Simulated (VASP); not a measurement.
Input of a VASP 6.6.1 run:

Contents of INCAR:

```
SYSTEM = GaH2
ALGO = Normal
EDIFF = 1E-6
ENCUT = 520
GGA = PS
ISIF = 2
ISMEAR = 0
LASPH = .TRUE.
LCHARG = .TRUE.
LELF = .TRUE.
LREAL = .FALSE.
LVHAR = .TRUE.
LWAVE = .FALSE.
NBANDS = 14
NELM = 100
PREC = Accurate
SIGMA = 0.1
```

Contents of KPOINTS:

```
k-points
0
G
  16 16 16
  0 0 0
```

Contents of POSCAR:

```
GaH2
1.0
    0.0000000000      2.3718510983      2.3718510983
    2.3718510983      0.0000000000      2.3718510983
    2.3718510983      2.3718510983      0.0000000000
Ga H
1 2
Direct
    0.0000000000      0.0000000000      0.0000000000
    0.2500000000      0.2500000000      0.2500000000
    0.7500000000      0.7500000000      0.7500000000
```

Potentials or basis: VASP PAW PBE potentials, release 64 (Ga_d, H).

Run with:

```console
$ cat potpaw_PBE.64/Ga_d/POTCAR potpaw_PBE.64/H/POTCAR > POTCAR
$ mpirun -np 1 vasp_std > vasp.out
```

Predict the band gap on the k mesh.

none (metal or under the smearing width).

Predict the pressure.

0.0 GPa.

Caveat: the PAW data sets were made with another functional, which shifts forces and pressure a little.

Time and hardware: the PBEsol single point behind this (3 atoms in its input) took 47 s of wall time on one MPI rank of Intel Xeon Platinum 8488C (Sapphire Rapids). The host was shared with other jobs.
